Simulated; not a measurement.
# MoSe2: stress in a strained cell

Aim: deform MoSe2 (zz strain of -2 %) and compute stress, forces and field gradients with LAPW, PAW and all-electron datasets made for the crystal.

Program: an electronic-structure code. Level of theory: DFT LDA, scalar-relativistic. These are calculated values, not measurements.

## 1. Starting point

It takes space group R3m (No. 160, trigonal). The conventional cell has a = 3.292 Å, b = 3.292 Å, c = 19.392 Å, α = 90.00°, β = 90.00°, γ = 120.00°. Mo (site symmetry 3m) is surrounded by 6 Se at 2.49 Å. Se (site symmetry 3m) has 3 Mo at 2.49 Å as nearest neighbours.

As a file:

```cif
data_structure
_symmetry_space_group_name_H-M 'P 1'
_symmetry_Int_Tables_number 1
_cell_length_a 6.7376
_cell_length_b 6.7376
_cell_length_c 6.7376
_cell_angle_alpha 28.281
_cell_angle_beta 28.281
_cell_angle_gamma 28.281
_cell_volume 60.67
loop_
_atom_site_label
_atom_site_type_symbol
_atom_site_fract_x
_atom_site_fract_y
_atom_site_fract_z
_atom_site_occupancy
Mo1 Mo 0.66670 0.66670 0.66670 1
Se1 Se 0.25037 0.25037 0.25037 1
Se2 Se 0.41670 0.41670 0.41670 1
```

Atoms are numbered in the order of the input: Mo1, Se2, Se3.

## 2. The deformed structure

Space group R3m before, R3m after.

## 3. Full-potential LAPW

File input.yaml:

```yaml
crystal:
  lattice:
    - [1.6460009463, 0.9503190894, 6.33472]
    - [-1.6460009463, 0.9503190894, 6.33472]
    - [0.0, -1.9006381789, 6.33472]
  atoms:
    - { symbol: Mo, position: [0.6667, 0.6667, 0.6667] }
    - { symbol: Se, position: [0.2503666667, 0.2503666667, 0.2503666667] }
    - { symbol: Se, position: [0.4167, 0.4167, 0.4167] }
kpoints:
  mp_grid: { grid: [13, 13, 13] }
  band_path:
    path:
      - [0.0, 0.0, 0.0]
      - [-0.5, -0.5, -0.5]
      - [-0.5, -0.1816701742, -0.8183298258]
      - [-0.1816701742, 0.1816701742, -0.5]
      - [0.0, 0.0, -0.5]
      - [0.0, 0.0, 0.0]
      - [0.0, 0.3408350871, -0.3408350871]
      - [-0.3408350871, 0.0, -0.6591649129]
      - [-0.5, 0.0, -0.5]
    npoints: 5
scf:
  occupations: { method: fermi_dirac, width: 0.08 }
hamiltonian:
  xc: lda
  pseudopotentials: { kind: all_electron, lapw: { basis_error: 0.001 } }
output:
  forces: true
  stress: true
  eigenvalues: true
```

Run with:

```console
dft run input.yaml --threads 1 --pin off --max-ram 6144MiB --backend cpu --events-out ev --progress --plain --runs-dir out
```

## 4. PAW with frozen cores

File input.yaml:

```yaml
crystal:
  lattice:
    - [1.6460009463, 0.9503190894, 6.33472]
    - [-1.6460009463, 0.9503190894, 6.33472]
    - [0.0, -1.9006381789, 6.33472]
  atoms:
    - { symbol: Mo, position: [0.6667, 0.6667, 0.6667] }
    - { symbol: Se, position: [0.2503666667, 0.2503666667, 0.2503666667] }
    - { symbol: Se, position: [0.4167, 0.4167, 0.4167] }
kpoints:
  mp_grid: { grid: [13, 13, 13] }
scf:
  occupations: { method: fermi_dirac, width: 0.08 }
hamiltonian:
  xc: lda
  pseudopotentials: { kind: paw }
output:
  forces: true
  stress: true
  eigenvalues: true
  efg: { contact_densities: true }
```

## 5. Datasets made for this crystal

Edit input.yaml of step 4 so:

```diff
@@ -15,3 +15,3 @@
   xc: lda
-  pseudopotentials: { kind: paw }
+  pseudopotentials: { kind: all_electron, datasets: crystal }
 output:
```

(Steps that only read results are left out.)

What does the calculation give? Wanted: pressure; largest shear or deviatoric stress.

**Answer**, as computed:

```
                                 quantity                                           value
                                 pressure  LAPW 3.53, PAW 3.49, crystal datasets 3.53 GPa
largest shear or deviatoric stress (LAPW)                                        5.50 GPa
```

The largest part of the stress beyond the pressure is 5.50 GPa in size, in the zz component; the atoms are carried along and not relaxed. No run of the undeformed cell stands beside it, so the pressure holds what the given cell had before the change. PAW: stress within 0.05 GPa of LAPW, forces within 5 meV/Å. Crystal datasets: stress within 0.01 GPa of LAPW, forces within 1 meV/Å.

Run times: 3 timed runs behind this (inputs of 3 atoms) took 20 s to 3.7 min of wall time each, on one thread of Intel Xeon Platinum 8488C (Sapphire Rapids). The hosts were shared, and the program was a development build.
